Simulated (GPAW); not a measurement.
Set up this calculation in GPAW 26.7.0, as an ASE script.

```
Task                : band structure
Functional          : PBEsol
Potentials or basis : PAW data sets generated in the run's folder for this functional
Cutoff              : 800 eV
Basis               : pw
k mesh              : 5 × 5 × 4
Occupations         : fermi-dirac, width 0.05 eV
Spin                : collinear spin, ferromagnetic start
Starting moments    : [2.0, 2.0, 2.0, 2.0, 2.0, 2.0, 0.0, 0.0] μB
Maxiter             : 150
Band path           : GMKGALHA,LM,KH
Band points         : 60
```

The system is Co3N.

```
Co N
1.0
     4.54167    0.00000    0.00000
    -2.27084    3.93320    0.00000
     0.00000    0.00000    4.27554
Co N
6 2
Direct
  0.32365 0.00000 0.00000
  0.67635 0.67635 0.00000
  0.67635 0.00000 0.50000
  0.00000 0.32365 0.00000
  0.32365 0.32365 0.50000
  0.00000 0.67635 0.50000
  0.33333 0.66667 0.25000
  0.66667 0.33333 0.75000
```

The cell comes from a database or a generator and needn't be the stable form of this composition.

These files were run (other wordings do the same):

run.py

```python
from ase import Atoms
from ase.dft.bandgap import bandgap
from ase.io import write
from ase.units import GPa
from gpaw import GPAW, PW, setup_paths

setup_paths.insert(0, '.')

atoms = Atoms(['Co', 'Co', 'Co', 'Co', 'Co', 'Co', 'N', 'N'],
              cell=[[4.5416723588, 0.0, 0.0],
                    [-2.2708361794, 3.9332036384, 0.0],
                    [0.0, 0.0, 4.2755360601]],
              scaled_positions=[[0.323654115, 0.0, 0.0],
                                [0.676345885, 0.676345885, 0.0],
                                [0.676345885, 0.0, 0.5],
                                [0.0, 0.323654115, 0.0],
                                [0.323654115, 0.323654115, 0.5],
                                [0.0, 0.676345885, 0.5],
                                [0.3333333333, 0.6666666667, 0.25],
                                [0.6666666667, 0.3333333333, 0.75]],
              pbc=True)
atoms.set_initial_magnetic_moments([2.0, 2.0, 2.0, 2.0, 2.0, 2.0, 0.0, 0.0])

calc = GPAW(mode=PW(800),
            xc='PBEsol',
            kpts={'size': (5, 5, 4), 'gamma': True},
            occupations={'name': 'fermi-dirac', 'width': 0.05},
            nbands=61,
            convergence={'density': 1e-05, 'energy': 1e-05},
            maxiter=150,
            txt='gpaw.txt')
atoms.calc = calc
energy = atoms.get_potential_energy()
forces = atoms.get_forces()
stress = atoms.get_stress()
calc.write('gs.gpw')
write('result.traj', atoms)
print(f'Energy: {energy:.6f} eV')
print('Forces (eV/A):')
print(forces.round(4))
print('Stress (GPa):', (stress / GPa).round(3))
print('Moments:', calc.get_magnetic_moments().round(3))
print('Fermi level:', round(calc.get_fermi_level(), 4), 'eV')
print(f'Gap: {bandgap(calc)[0]:.4f} eV, direct: {bandgap(calc, direct=True)[0]:.4f} eV')

path = atoms.cell.bandpath('GMKGALHA,LM,KH', npoints=60, eps=1e-4)
bs_calc = calc.fixed_density(kpts=path, symmetry='off', nbands=84,
                             convergence={'bands': 'CBM+6.0', 'eigenstates': 1e-6}, txt='bands.txt')
bs = bs_calc.band_structure()
bs.write('bs.json')
print(f'Gap on the path: {bandgap(bs_calc)[0]:.4f} eV')
```

Potentials or basis: PAW data sets generated in the run's folder for this functional, pw.

The run is started by

```bash
$ gpaw-setup -f PBEsol Co N
$ OMP_NUM_THREADS=1 python run.py
```

It gave:

```
Pressure                : -6.8 GPa
Largest force           : 0.138 eV/Å
Band gap along the path : none (metal or under the smearing width)
Net moment              : 5.31 μB per cell
Site moments            : Co +0.92; N -0.02 μB
```

Caveat: the k mesh is coarse (spacing up to 0.37 Å⁻¹), so the values aren't converged.

Wall time 41 min on 1 thread of Intel(R) Xeon(R) Processor @ 2.50GHz (Skylake/Cascade Lake) (shared host), peak memory 1.1 GiB.
